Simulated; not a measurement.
Ti₂O under compression and expansion

```yaml
crystal:
  lattice:
    - [2.91940, 0.00000, 0.00000]
    - [-1.45970, 2.52827, 0.00000]
    - [0.00000, 0.00000, 4.71300]
  atoms:
    - { symbol: Ti, position: [0.66667, 0.33333, 0.27874] }
    - { symbol: Ti, position: [0.33333, 0.66667, 0.72126] }
    - { symbol: O, position: [0.00000, 0.00000, 0.00000] }
```

The geometry is COD entry 1532773, unchecked; take it as a test cell.

All numbers are computed: DFT, PBEsol, all-electron LAPW, scalar-relativistic; DFT, PBEsol, PAW with the program's default frozen-core files, scalar-relativistic.

For LAPW: a Γ-centred 13×13×7 k mesh, Fermi–Dirac smearing of 0.05 eV, basis error target 1 meV/atom, no spin polarisation. PAW takes a cutoff of 420 eV at this cell (files made with PBE, cores remade for this functional). The runs share mesh, smearing and spin set-up. Plane-wave (PAW) pressures include the program's estimate of the Pulay term.

The cell above is scaled evenly, with fractional coordinates and shape held.

```
V/V(cell)  V (Å³/atom)  P, LAPW (GPa)  P, PAW (GPa)  free energy over the lowest listed, PAW (meV/atom)
   0.9400       10.900          19.70         19.70                                                54.1
   0.9600       11.132          14.09         14.08                                                29.7
   0.9800       11.364           9.02          9.02                                                13.1
   0.9900       11.480           6.67          6.67                                                 7.4
   1.0000       11.596           4.44          4.44                                                 3.4
   1.0100       11.712           2.33          2.32                                                 0.9
   1.0200       11.828           0.31          0.31                                                 0.0
   1.0400       12.059          -3.41         -3.41                                                 2.3
   1.0600       12.291          -6.78         -6.77                                                 9.7
```

(1) What do Birch–Murnaghan fits to the pressures give?

Answers

(1) LAPW: V0 = 11.85 Å³/atom, B0 = 199 GPa, B0′ = 4.2; PAW: V0 = 11.85 Å³/atom, B0 = 199 GPa, B0′ = 4.2.

Time and hardware: 18 timed runs behind this (inputs of 3 atoms) took 3.5 to 59 s of wall time each (median 31 s), on one thread of Arm Neoverse V2 or Intel Xeon Platinum 8488C (Sapphire Rapids). Launch command: `dft run input.yaml --threads 1 --pin off --max-ram 4096MiB --backend cpu --events-out ev --progress --plain --runs-dir out`. The hosts were shared, so the times are rough. The program was a development build.
